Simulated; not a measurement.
Input of a run:

File input.yaml:

```yaml
crystal:
  lattice:
    - [6.6350096902, -1.9927788869, 0.0]
    - [6.6350096902, 1.9927788869, 0.0]
    - [-2.0763673399, 0.0, 6.7443524632]
  atoms:
    - { symbol: Zr, position: [0.89897747, 0.89897747, 0.78825002] }
    - { symbol: Zr, position: [0.80723488, 0.80723488, 0.21204798] }
    - { symbol: Zr, position: [0.19276512, 0.19276512, 0.78795202] }
    - { symbol: Zr, position: [0.10102253, 0.10102253, 0.21174998] }
    - { symbol: O, position: [0.94100373, 0.94100373, 0.12188958] }
    - { symbol: O, position: [0.35592178, 0.35592178, 0.79074856] }
    - { symbol: O, position: [0.8701711, 0.8701711, 0.49545385] }
    - { symbol: O, position: [0.73976128, 0.73976128, 0.85403221] }
    - { symbol: O, position: [0.26023872, 0.26023872, 0.14596779] }
    - { symbol: O, position: [0.1298289, 0.1298289, 0.50454615] }
    - { symbol: O, position: [0.64407822, 0.64407822, 0.20925144] }
    - { symbol: O, position: [0.05899627, 0.05899627, 0.87811042] }
hamiltonian:
  xc: rpbe
  pseudopotentials: { kind: paw }
  dispersion: d3bj
kpoints:
  mp_grid: { grid: [7, 7, 4] }
scf:
  occupations: { method: fermi_dirac, width: 0.05 }
output:
  forces: true
  stress: true
  eigenvalues: true
relax:
  f_tol: 0.01
  max_steps: 40
  cell: { stress_tol: 0.05 }
```

Potentials or basis: built-in PAW.

Launch:

```bash
$ dft run input.yaml --threads 4 --pin off --max-ram 11264MiB --backend cpu --events-out ev --progress --plain --runs-dir out
```

Estimate the space group after relaxing (to 0.05 Å).

C2/m (No. 12).

Predict the relaxed volume.

14.31 Å³/atom.

What does it give for the relaxed cell?

a = 6.835 Å, b = 6.835 Å, c = 6.924 Å, α = 106.30°, β = 106.30°, γ = 33.73°.

Predict the band gap on the k mesh.

4.45 eV, indirect (least direct gap 4.72 eV).

Final structure:
```
Zr O
1.0
     6.54101   -1.98310    0.00794
     6.54101    1.98310    0.00794
    -2.03888    0.00000    6.61690
Zr O
4 8
Direct
  0.89789 0.89789 0.79216
  0.80495 0.80495 0.20724
  0.19505 0.19505 0.79276
  0.10211 0.10211 0.20784
  0.94124 0.94124 0.12394
  0.35851 0.35851 0.79701
  0.86875 0.86875 0.49509
  0.73907 0.73907 0.85629
  0.26093 0.26093 0.14371
  0.13125 0.13125 0.50491
  0.64149 0.64149 0.20299
  0.05876 0.05876 0.87606
```

Caveat: odd divisions of the mesh miss points on the zone boundary, where band edges often lie, so the gap on the mesh can be too wide; the plane-wave basis is chosen anew once the cell has moved, so the energies of steps on either side of that aren't comparable; the pressure holds a Pulay correction of +0.5 GPa for the finite cutoff; the PAW data sets come from PBE, with cores solved anew for the run's functional, which leaves a small shift of forces and pressure. A k mesh can miss the band edges.

Cost: the RPBE+D3(BJ) cell relaxation behind this (12 atoms in its input) took 1.7 min of wall time on 4 threads of Arm Neoverse V2, with a peak memory of 0.9 GiB. The host was shared with other jobs. The program was a development build.
